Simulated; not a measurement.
MgO: band structure with r2SCAN

**What was measured.**

“Electronic structure of alkaline earth and post-transition metal oxides”, 2009, arxiv:0908.1581 quotes, for a bulk crystal of MgO: band gap 7.83 eV.

The system is MgO.

```
CELL_PARAMETERS angstrom
0.00000 2.09700 2.09700
2.09700 0.00000 2.09700
2.09700 2.09700 0.00000
ATOMIC_POSITIONS crystal
Mg 0.00000 0.00000 0.00000
O 0.50000 0.50000 0.50000
```

The cell is a database's computed one.

* Program: an electronic-structure code
* Task: band structure
* Functional: r2SCAN
* Potentials or basis: all-electron LAPW, scalar-relativistic
* Cutoff: 316 eV (chosen from the basis error)
* Basis error allowed: 0.001 eV/atom
* k mesh: 11 × 11 × 11
* Occupations: fermi-dirac, width 0.05 eV
* Spin: no spin polarisation

```yaml
Pressure: 1.2 GPa
Band_gap_on_the_k_mesh: 5.76 eV, direct
Band_gap_along_the_path: 5.76 eV, direct
```

Levels at the corners of the path, in eV from the valence-band top:
| point | band 7 | band 8 | band 9 | band 10 | band 11 | band 12 |
| --- | --- | --- | --- | --- | --- | --- |
| Γ | 0.00 | 0.00 | 0.00 | 5.76 | 16.93 | 16.93 |
| X | -4.13 | -1.38 | -1.38 | 10.07 | 11.27 | 14.46 |
| W | -2.99 | -2.99 | -1.79 | 12.81 | 12.81 | 13.58 |
| K | -3.53 | -2.73 | -1.18 | 11.15 | 13.14 | 13.80 |
| Γ | 0.00 | 0.00 | 0.00 | 5.76 | 16.93 | 16.93 |
| L | -4.66 | -0.69 | -0.69 | 8.91 | 13.98 | 17.64 |
| U | -3.53 | -2.73 | -1.18 | 11.15 | 13.14 | 13.80 |
| W | -2.99 | -2.99 | -1.79 | 12.81 | 12.81 | 13.58 |

It took 11 s on 1 thread of Arm Neoverse V1, with other jobs on the host, peak memory 0.31 GiB.

Against the measured gap of MgO, 7.83 eV (quoted in “Electronic structure of alkaline earth and post-transition metal oxides”, 2009, arxiv:0908.1581), the calculated 5.76 eV is off by -2.07 eV. The value is that of r2SCAN, without temperature or zero-point motion. The cell is a database's relaxed one, not the measured one, which moves gaps too.
